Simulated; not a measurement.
# SrC$_{2}$: quadrupole couplings from first principles

```
CELL_PARAMETERS angstrom
-2.04889 2.04889 3.40667
2.04889 -2.04889 3.40667
2.04889 2.04889 -3.40667
ATOMIC_POSITIONS crystal
Sr 0.00000 0.00000 0.00000
C 0.40793 0.40793 0.00000
C 0.59207 0.59207 0.00000
```

Atoms are numbered in the order listed.

Structure from Materials Project entry mp-2630 (possibly hypothetical), not relaxed further.

Levels of theory: DFT, LDA, all-electron PAW with datasets made for the crystal, scalar-relativistic; DFT, LDA, PAW with the program's default frozen-core files, scalar-relativistic.

For the crystal-made all-electron datasets (AE datasets): a Γ-centred 10×10×10 k mesh, Fermi–Dirac smearing of 0.03 eV, cutoff 740 eV (chosen by the program for this cell), no spin polarisation. PAW takes a cutoff of 420 eV at this cell (files made with PBE, cores remade for this functional). The runs share mesh, smearing and spin set-up.

Spin–orbit coupling is left out, which moves gradients at and beside heavy atoms by some per cent and at worst by a factor of two.

Vzz is the principal value of largest size of the traceless field-gradient tensor, in 10²¹ V/m², and η = (Vxx − Vyy)/Vzz with |Vzz| ≥ |Vyy| ≥ |Vxx|.

Task: Give the field gradient at each independent site.

Result: 
```
site  site symmetry  Vzz (η), AE datasets      Vzz (η), PAW
 Sr1          4/mmm      -6.30 (η = 0.00)  -6.37 (η = 0.00)
  C2            4mm      -7.11 (η = 0.00)  -6.95 (η = 0.00)
```

Task: Taking Q(Sr-87) = 0.305 b, what quadrupole coupling constant follows at Sr1 from AE datasets?

Result: Cq = eQVzz/h = 24.180 MHz × 0.305 × (-6.30) = -46.5 MHz.

Time and hardware: of two timed runs behind this (inputs of 3 atoms), the shorter took 31 s of wall time and the longer 40 s, on one thread (processor not recorded). The program was a development build.
